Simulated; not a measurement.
Runs of the program on P2W. It takes space group Cmc2_1 (No. 36, orthorhombic). Conventional cell: a = 3.165 Å, b = 11.160 Å, c = 4.973 Å, α = 90.00°, β = 90.00°, γ = 90.00°. W (site symmetry m) is surrounded by 7 P at 2.48 to 2.49 Å. P (site symmetry m) is surrounded by 1 P at 2.15 Å. P (site symmetry m) has 1 P at 2.15 Å as nearest neighbours.

```tsv
level	cutoff (eV)	gap on the mesh (eV)	pressure (GPa)	relaxed volume (Å³/atom)
r2SCAN	500	none	0.0	14.78
revPBE	420	none	0.0	15.05
LDA	420	none	0.0	(a)
PBEsol	420	none	0.0	14.48
BLYP	420	none	0.0	15.77
RPBE	420	none	0.0	(b)
```

Alike in all rows: task relaxation of cell and atoms; potentials or basis built-in PAW; no spin polarisation; cell relaxed; k mesh 9 × 9 × 6; smearing fermi-dirac 0.05 eV.

**Question.** Fill in the values left out.

**Answer.** (a) 14.27; (b) 15.10.

Caveats: the plane-wave basis is chosen anew once the cell has moved, so the energies of steps on either side of that aren't comparable; the PAW data sets come from PBE, with cores solved anew for the run's functional, which leaves a small shift of forces and pressure.

A k mesh can miss the band edges, and the runs leave out spin-orbit coupling on W.

A gap of «none» marks a metal or a gap under the smearing width.

Runs at the PBE level aren't shown here.

Wall times with 6 atoms in the input: revPBE cell relaxation, 1.7 min; LDA cell relaxation, 2 min; PBEsol cell relaxation, 2.1 min; RPBE cell relaxation, 2.3 min; BLYP cell relaxation, 2.9 min; r2SCAN cell relaxation, 3 min. They ran on 2 threads of AMD EPYC 7R43 (Zen 3). This isn't a like-for-like benchmark. The hosts were shared, and the program was a development build.
